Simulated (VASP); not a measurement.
**CuO (Tenorite) under changes of volume**

One of the cells (10.366 Å³/atom); the others are scaled copies at fixed shape and fractional positions:

```
Cu O
1.0
     2.36018   -1.72475    0.00000
     2.36018    1.72475    0.00000
    -0.86625    0.00000    5.09294
Cu O
2 2
Direct
  0.49680 0.00320 0.50000
  0.00320 0.49680 0.00000
  0.40560 0.57140 0.75370
  0.57140 0.40560 0.25370
```

| Item | Value |
| --- | --- |
| Program | VASP 6.6.1 |
| Functional | PBE |
| Potentials or basis | VASP PAW PBE potentials, release 64 (Cu, O) |
| Cutoff | 520 eV |
| k mesh | 10 × 10 × 5 |
| Occupations | fermi-dirac, width 0.05 eV |
| Spin | no spin polarisation |

```tsv
volume (Å³/atom)	energy over the lowest point (meV/atom)	pressure (GPa)	largest force (eV/Å)
9.553	57.02	19.9	0.995
9.756	34.77	14.9	0.921
9.959	18.54	10.4	0.853
10.366	1.69	2.8	0.729
10.569	0.00	-0.5	0.712
10.772	?	?	?
```

Task: What does the run at 10.772 Å³/atom give?

Result: Energy over the lowest point 2.18 meV/atom; pressure -3.3 GPa; largest force 0.705 eV/Å.

Worked out: A Birch-Murnaghan fit of order 3 (a polynomial in V^(-2/3)) to the other rows has its minimum at 10.55 Å³/atom with B0 = V·E''(V) = 159 GPa and B' = 4.8 at fixed shape and positions, which overstates the stiffness. It gives 2.16 meV/atom at 10.772 Å³/atom, against the run's 2.18, and -dE/dV = -3.1 GPa, against -3.3.

Energies are extrapolated to zero smearing.

Caveats: the run has no spin polarisation.

Time and hardware: 6 timed runs behind this (PBE equation of state; inputs of 4 atoms) took 92 s to 2.5 min of wall time each (median 1.9 min), on one MPI rank of Intel Xeon Platinum 8488C (Sapphire Rapids). Launch command: `mpirun -np 1 vasp_std > vasp.out`. The hosts were shared with other jobs.
